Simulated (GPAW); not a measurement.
# RuN (F-43m) in GPAW: convergence with k mesh

Aim: find how far k mesh must go before the results for RuN settle, at PBE. This setting moves, with any that are tied to it; all else stays.

Everything below comes from runs of GPAW 26.7.0. Logs are shortened: lines on timing, memory, paths and dates and some standing lists are left out, and cuts for length are marked. The log counts tension as positive stress, the text compression.

## Step 1: The crystal as given

Symmetry: F-43m, No. 216, cubic system. Conventional cell: a = 4.564 Å, b = 4.564 Å, c = 4.564 Å, α = 90.00°, β = 90.00°, γ = 90.00°. Around Ru (site symmetry -43m) lie 4 N at 1.98 Å. N (site symmetry -43m) is surrounded by 4 Ru at 1.98 Å.

The cell comes from a database or a generator and needn't be the stable form of this composition.

## Step 2: With k mesh 2 × 2 × 2

run.py

```python
from ase.dft.bandgap import bandgap
from ase.io import read, write
from ase.units import GPa
from gpaw import GPAW, PW

atoms = read('POSCAR')

calc = GPAW(mode=PW(800),
            xc='PBE',
            kpts={'size': (2, 2, 2), 'gamma': True},
            occupations={'name': 'fermi-dirac', 'width': 0.05},
            nbands=21,
            convergence={'density': 1e-05, 'energy': 1e-05},
            maxiter=100,
            txt='gpaw.txt')
atoms.calc = calc
energy = atoms.get_potential_energy()
forces = atoms.get_forces()
stress = atoms.get_stress()
calc.write('gs.gpw')
write('result.traj', atoms)
print(f'Energy: {energy:.6f} eV')
print('Forces (eV/A):')
print(forces.round(4))
print('Stress (GPa):', (stress / GPa).round(3))
print('Fermi level:', round(calc.get_fermi_level(), 4), 'eV')
print(f'Gap: {bandgap(calc)[0]:.4f} eV, direct: {bandgap(calc, direct=True)[0]:.4f} eV')
```

POSCAR

```
RuN
1.0
    0.0000000000      2.2821370000      2.2821370000
    2.2821370000      0.0000000000      2.2821370000
    2.2821370000      2.2821370000      0.0000000000
Ru N
1 1
Direct
    0.0000000000      0.0000000000      0.0000000000
    0.2500000000      0.2500000000      0.2500000000
```

Potentials or basis: GPAW PAW data sets (gpaw-data 1.2.1), pw.

Started as:

```sh
$ OMP_NUM_THREADS=1 python run.py
```

gpaw.txt:

```text
__  _  _
 | _ |_)|_||  |
 |__||  | ||/\| - 26.7.0

Input parameters:
  mode=PW(ecut=800.0),
  convergence={'density': 1e-05, 'energy': 1e-05},
  kpts=MonkhorstPack(size=(2, 2, 2), gamma=True),
  maxiter=100,
  nbands=21,
  occupations=Occupations(name='fermi-dirac', width=0.05),
  xc=XC(name='PBE')

Diagonalizing LCAO Hamiltonian
Converting LCAO to pw mode

           N
       Ru

Atoms  # Å, Bohr magnetons
|   | symbol |        x |        y |        z |    initial magnetic moments |
|---|--------|----------|----------|----------|-----------------------------|
| 0 |     Ru | 0.000000 | 0.000000 | 0.000000 | ( 0.0000,  0.0000,  0.0000) |
| 1 |      N | 1.141069 | 1.141069 | 1.141069 | ( 0.0000,  0.0000,  0.0000) |

Unit cell  # Å
| periodic |        x |        y |        z |  lengths |    angles |
|----------|----------|----------|----------|----------|-----------|
|      yes | 0.000000 | 2.282137 | 2.282137 | 3.227429 | 60.000000 |
|      yes | 2.282137 | 0.000000 | 2.282137 | 3.227429 | 60.000000 |
|      yes | 2.282137 | 2.282137 | 0.000000 | 3.227429 | 60.000000 |

Number of symmetries: 24
Symmetry operations  # r_c * U_cc + t_c -> r_c
|    | kind |            matrix            |
|----|------|------------------------------|
|  0 |  E   |  1, 0, 0,  0, 1, 0,  0, 0, 1 |
|  1 |  σ   |  1, 0, 0,  0, 0, 1,  0, 1, 0 |
|  2 |  σ   |  1, 0,-1,  0, 1,-1,  0, 0,-1 |
|  3 |  C3  |  1, 0,-1,  0, 0,-1,  0, 1,-1 |
|  4 |  C3  |  1,-1, 0,  0,-1, 1,  0,-1, 0 |
|  5 |  σ   |  1,-1, 0,  0,-1, 0,  0,-1, 1 |
|  6 |  σ   |  0, 1, 0,  1, 0, 0,  0, 0, 1 |
|  7 |  C3  |  0, 1, 0,  0, 0, 1,  1, 0, 0 |
|  8 |  C2  |  0, 1,-1,  1, 0,-1,  0, 0,-1 |
|  9 |  S4  |  0, 1,-1,  0, 0,-1,  1, 0,-1 |
| 10 |  C3  |  0, 0, 1,  1, 0, 0,  0, 1, 0 |
| 11 |  σ   |  0, 0, 1,  0, 1, 0,  1, 0, 0 |
| 12 |  S4  |  0, 0,-1,  1, 0,-1,  0, 1,-1 |
| 13 |  C3  |  0, 0,-1,  0, 1,-1,  1, 0,-1 |
| 14 |  S4  |  0,-1, 1,  1,-1, 0,  0,-1, 0 |
| 15 |  C2  |  0,-1, 1,  0,-1, 0,  1,-1, 0 |
| 16 |  C3  |  0,-1, 0,  1,-1, 0,  0,-1, 1 |
| 17 |  S4  |  0,-1, 0,  0,-1, 1,  1,-1, 0 |
| 18 |  S4  | -1, 1, 0, -1, 0, 1, -1, 0, 0 |
| 19 |  C3  | -1, 1, 0, -1, 0, 0, -1, 0, 1 |
[... 109 lines left out ...]
  Fourier metric: weight=20.0, sigma=0.015

occupation numbers:
  Fermi-Dirac:
    width: 0.0500  # eV

poisson solver:
  ecut: 6400.0  # eV

xc functional:
  name: PBE with 2 nearest neighbor stencil

convergence criteria:
- Maximum integral of absolute [dens]ity change: 1e-05 electrons / valence electron
- Maximum [total energy] change in last 3 cyles: 1e-05 eV / valence electron
- Maximum integral of absolute [eigenst]ate change: 4e-08 eV^2 / valence electron
maximum number of iterations: 100

SCF iterations
|iter     | |      energy | eigst |  dens |
|---------|-|-------------|-------|-------|
|iter:   1| |  -18.170694 | +0.20 |       |
|iter:   2| |  -17.120325 | -1.92 | -0.90 |
|iter:   3| |  -16.010946 | -1.81 | -1.02 |
|iter:   4| |  -15.985280 | -3.25 | -1.59 |
|iter:   5| |  -15.982112 | -3.11 | -1.78 |
|iter:   6| |  -15.981976 | -4.31 | -2.54 |
|iter:   7| |  -15.982031c| -5.93 | -3.20 |
|iter:   8| |  -15.982040c| -6.40 | -3.65 |
|iter:   9| |  -15.982040c| -7.51c| -4.71 |
|iter:  10| |  -15.982040c| -7.96c| -5.17c|

Converged in 10 steps
Energy contributions relative to reference atoms: (reference = -124726.846487)

Energy contributions:
  Kinetic:          20.606870
  Coulomb:         -21.987204
  Zero:             -0.387229
  External:          0.000000
  Xc:              -14.214371
  Entropy:          -0.000212
  Spinorbit:         0.000000
  ----------------------------
  Free energy:     -15.982146
  Extrapolated:    -15.982040

dipole moment: (-17.075804, -17.075804, -17.075804)  # |e|*Ang

Fermi level: 10.168
Eigenvalues  # (at kpt = [0.000, 0.000, 0.000])
| band index |      eig [eV] | occ [0-2] |
|------------|---------------|-----------|
|          0 |       -62.566 |     2.000 |
|        ... |               |           |
|          2 |       -32.606 |     2.000 |
|          3 |       -32.606 |     2.000 |
|          4 |        -6.559 |     2.000 |
|          5 |         3.350 |     2.000 |
|          6 |         3.350 |     2.000 |
|          7 |         3.350 |     2.000 |
[... 8 lines left out ...]
|         16 |        24.933 |     0.000 |
|         17 |        28.298 |     0.000 |
|        ... |               |           |
|         20 |        31.693 |     0.000 |

No gap
No difference between direct/indirect transitions

Forces  # eV/Ang
|       x |        y |        z |
|---------|----------|----------|
| 0.00000 | -0.00000 | -0.00000 |  # Ru   0
| 0.00000 |  0.00000 |  0.00000 |  # N    1

Stress tensor  # eV/Ang^3
|         x |         y |         z |
|-----------|-----------|-----------|
| -0.110316 |  0.000000 | -0.000000 |
|  0.000000 | -0.110316 |  0.000000 |
| -0.000000 |  0.000000 | -0.110316 |

# Writing to gs.gpw (mode='')
```

Wall time 4.7 s (1 thread of Arm Neoverse V1, shared host); peak memory 0.15 GiB.

What came out:

```
Free energy            : -15.9821 eV
Pressure               : 17.7 GPa
Band gap on the k mesh : none (metal or under the smearing width)
```

## Step 3: With k mesh 3 × 3 × 3

run.py: that of step 2 with these lines changed.

```diff
@@ -9,3 +9,3 @@
             xc='PBE',
-            kpts={'size': (2, 2, 2), 'gamma': True},
+            kpts={'size': (3, 3, 3), 'gamma': True},
             occupations={'name': 'fermi-dirac', 'width': 0.05},
```

POSCAR is that of step 2.

Potentials or basis: GPAW PAW data sets (gpaw-data 1.2.1), pw.

Started as:

```sh
$ OMP_NUM_THREADS=1 python run.py
```

Wall time 5.3 s (1 thread of Arm Neoverse V1, shared host); peak memory 0.15 GiB.

Results:

```
Free energy            : -17.3326 eV
Pressure               : -4.4 GPa
Band gap on the k mesh : none (metal or under the smearing width)
```

## Step 4: With k mesh 4 × 4 × 4

run.py: that of step 3 with these lines changed.

```diff
@@ -9,3 +9,3 @@
             xc='PBE',
-            kpts={'size': (3, 3, 3), 'gamma': True},
+            kpts={'size': (4, 4, 4), 'gamma': True},
             occupations={'name': 'fermi-dirac', 'width': 0.05},
```

POSCAR is that of step 3.

Started as:

```sh
$ OMP_NUM_THREADS=1 python run.py
```

Run time: 7.7 s. Hardware: 1 thread of Arm Neoverse V1, shared host; peak memory 0.16 GiB.

Results:

```yaml
Free_energy: -17.4211 eV
Pressure: -3.5 GPa
Band_gap_on_the_k_mesh: none (metal or under the smearing width)
```

## Step 5: With k mesh 5 × 5 × 5

run.py: that of step 4 with these lines changed.

```diff
@@ -9,3 +9,3 @@
             xc='PBE',
-            kpts={'size': (4, 4, 4), 'gamma': True},
+            kpts={'size': (5, 5, 5), 'gamma': True},
             occupations={'name': 'fermi-dirac', 'width': 0.05},
```

POSCAR is that of step 4.

Started as:

```sh
$ OMP_NUM_THREADS=1 python run.py
```

Run time: 8.9 s. Hardware: 1 thread of Arm Neoverse V1, shared host; peak memory 0.16 GiB.

Results (log left out):

* Free energy: -17.3765 eV
* Pressure: -3.6 GPa
* Band gap on the k mesh: none (metal or under the smearing width)

## Step 6: With k mesh 6 × 6 × 6

run.py: that of step 5 with these lines changed.

```diff
@@ -9,3 +9,3 @@
             xc='PBE',
-            kpts={'size': (5, 5, 5), 'gamma': True},
+            kpts={'size': (6, 6, 6), 'gamma': True},
             occupations={'name': 'fermi-dirac', 'width': 0.05},
```

POSCAR is that of step 5.

Potentials or basis: GPAW PAW data sets (gpaw-data 1.2.1), pw.

Started as:

```sh
$ OMP_NUM_THREADS=1 python run.py
```

It took 12 s on 1 thread of Arm Neoverse V1, shared host; peak memory 0.16 GiB.

The run converged. Its results:

```
Free energy            : -17.4082 eV
Pressure               : -4.2 GPa
Band gap on the k mesh : none (metal or under the smearing width)
```

## Step 7: With k mesh 8 × 8 × 8

run.py: that of step 6 with these lines changed.

```diff
@@ -9,3 +9,3 @@
             xc='PBE',
-            kpts={'size': (6, 6, 6), 'gamma': True},
+            kpts={'size': (8, 8, 8), 'gamma': True},
             occupations={'name': 'fermi-dirac', 'width': 0.05},
```

POSCAR is that of step 6.

Started as:

```sh
$ OMP_NUM_THREADS=1 python run.py
```

Run time: 21 s. Hardware: 1 thread of Arm Neoverse V1, shared host; peak memory 0.17 GiB.

Results (log left out):

```
Free energy            : -17.3903 eV
Pressure               : -4.0 GPa
Band gap on the k mesh : none (metal or under the smearing width)
```

## Step 8: With k mesh 9 × 9 × 9

run.py: that of step 7 with these lines changed.

```diff
@@ -9,3 +9,3 @@
             xc='PBE',
-            kpts={'size': (8, 8, 8), 'gamma': True},
+            kpts={'size': (9, 9, 9), 'gamma': True},
             occupations={'name': 'fermi-dirac', 'width': 0.05},
```

POSCAR is that of step 7.

Started as:

```sh
$ OMP_NUM_THREADS=1 python run.py
```

It took 24 s on 1 thread of Arm Neoverse V1, shared host; peak memory 0.17 GiB.

Results (log left out):

```
Free energy            : -17.3930 eV
Pressure               : -3.8 GPa
Band gap on the k mesh : none (metal or under the smearing width)
```

## Step 9: With k mesh 11 × 11 × 11

run.py: that of step 8 with these lines changed.

```diff
@@ -9,3 +9,3 @@
             xc='PBE',
-            kpts={'size': (9, 9, 9), 'gamma': True},
+            kpts={'size': (11, 11, 11), 'gamma': True},
             occupations={'name': 'fermi-dirac', 'width': 0.05},
```

POSCAR is that of step 8.

Potentials or basis: GPAW PAW data sets (gpaw-data 1.2.1), pw.

Started as:

```sh
$ OMP_NUM_THREADS=1 python run.py
```

Wall time 37 s (1 thread of Arm Neoverse V1, shared host); peak memory 0.18 GiB.

The run converged. Its results:

- Free energy: -17.3917 eV
- Pressure: -3.8 GPa
- Band gap on the k mesh: none (metal or under the smearing width)

## Step 10: With k mesh 13 × 13 × 13

run.py: that of step 9 with these lines changed.

```diff
@@ -9,3 +9,3 @@
             xc='PBE',
-            kpts={'size': (11, 11, 11), 'gamma': True},
+            kpts={'size': (13, 13, 13), 'gamma': True},
             occupations={'name': 'fermi-dirac', 'width': 0.05},
```

POSCAR is that of step 9.

Started as:

```sh
$ OMP_NUM_THREADS=1 python run.py
```

Wall time 52 s (1 thread of Arm Neoverse V1, shared host); peak memory 0.2 GiB.

Results (log left out):

| Quantity | Value |
| --- | --- |
| Free energy | -17.3905 eV |
| Pressure | -3.8 GPa |
| Band gap on the k mesh | none (metal or under the smearing width) |

## Step 11: Result

```
      k mesh  energy less the tightest run, at zero smearing (meV/atom)  pressure (GPa)  SCF cycles  CPU time (s)  peak memory (GiB)
   2 × 2 × 2                                                     701.69           17.67          10           4.7               0.15
   3 × 3 × 3                                                      30.01           -4.44          10           5.3               0.15
   4 × 4 × 4                                                     -15.79           -3.51          10           7.7               0.16
   5 × 5 × 5                                                       7.58           -3.62          10           8.9               0.16
   6 × 6 × 6                                                      -9.23           -4.21           9            12               0.16
   8 × 8 × 8                                                       1.18           -3.96          10            21               0.17
   9 × 9 × 9                                                      -2.10           -3.81          10            24               0.17
11 × 11 × 11                                                      -1.00           -3.82          10            37               0.18
13 × 13 × 13                                                       0.00           -3.82           9            52                0.2
```

Against the tightest run, the energy stays within 1 meV/atom from 11 × 11 × 11 on; the pressure stays within 0.1 GPa from 9 × 9 × 9 on. Meshes of other sizes hit other points, so gaps and Fermi surfaces needn't settle smoothly. The tightest run that finished is the yardstick and may itself not be fully converged.
